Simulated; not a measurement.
MnCo (Pm-3m); spiral at q = 0.

```yaml
crystal:
  lattice:
    - [2.85360, 0.00000, 0.00000]
    - [0.00000, 2.85360, 0.00000]
    - [0.00000, 0.00000, 2.85360]
  atoms:
    - { symbol: Mn, position: [0.00000, 0.00000, 0.00000] }
    - { symbol: Co, position: [0.50000, 0.50000, 0.50000] }
```

Geometry: a structure from the Materials Project; nothing is relaxed.

Settings: PBE, 12×12×12 k mesh, Fermi–Dirac smearing of 0.1 eV. LAPW is all-electron LAPW. Site moments are integrated in spheres about the atoms. Start moments (μB): Mn1 2.8, Co2 1.3.

The self-consistent cycle went as follows.

| iteration | Harris–Foulkes energy less the last (meV) | density residual (eV) | ∫|m| (μB) |
| --- | --- | --- | --- |
| 1 | -36.287 | 1.1e+00 | 3.8410 |
| 2 | -4257.812 | 2.5e+01 | 3.6431 |
| 3 | 148.398 | 1.2e-01 | 4.0045 |
| 4 | 111.025 | 7.4e-03 | 4.0489 |
| 5 | 69.363 | 8.9e-03 | 4.0905 |
| 6 | 45.549 | 5.5e-05 | 4.1026 |
| 7 | 29.608 | 9.5e-05 | 4.1185 |
| 8 | 19.431 | 5.2e-05 | 4.1324 |
| 9 | 12.751 | 2.6e-04 | 4.1445 |
| 10 | -145.554 | 5.9e-01 | 4.1356 |
| 11 | 1.797 | 4.0e-04 | 4.1724 |
| 12 | -0.747 | 1.8e-03 | 4.1938 |
| 13 | -3.001 | 1.4e-03 | 4.1806 |
| 14 | 0.002 | 7.3e-06 | 4.1870 |
| 15 | 0.000 | 1.9e-08 | 4.1865 |
| 16 | 0.000 | 5.6e-08 | 4.1864 |
| 17 | 0.000 | 4.3e-09 | 4.1864 |

Site moments (μB): Mn1 2.82, Co2 1.25. Cell moment 4.02 μB in the turning frame.

The runs typed with the search for lower states off end where their start leads. None of this fixes the real material's magnetic order: only patterns that fit the cell were computed, without spin fluctuations and on one mesh and smearing, with a functional that can overstate moments.

Time and hardware: the run behind this (2 atoms in its input) needed 2.3 min of wall time on 2 threads of Arm Neoverse V1, with a peak memory of 0.71 GiB. The command was `dft run input.yaml --threads 2 --pin off --max-ram 5120MiB --backend cpu --events-out ev --progress --plain --runs-dir out`. The host was shared with other jobs. The program was a development build.
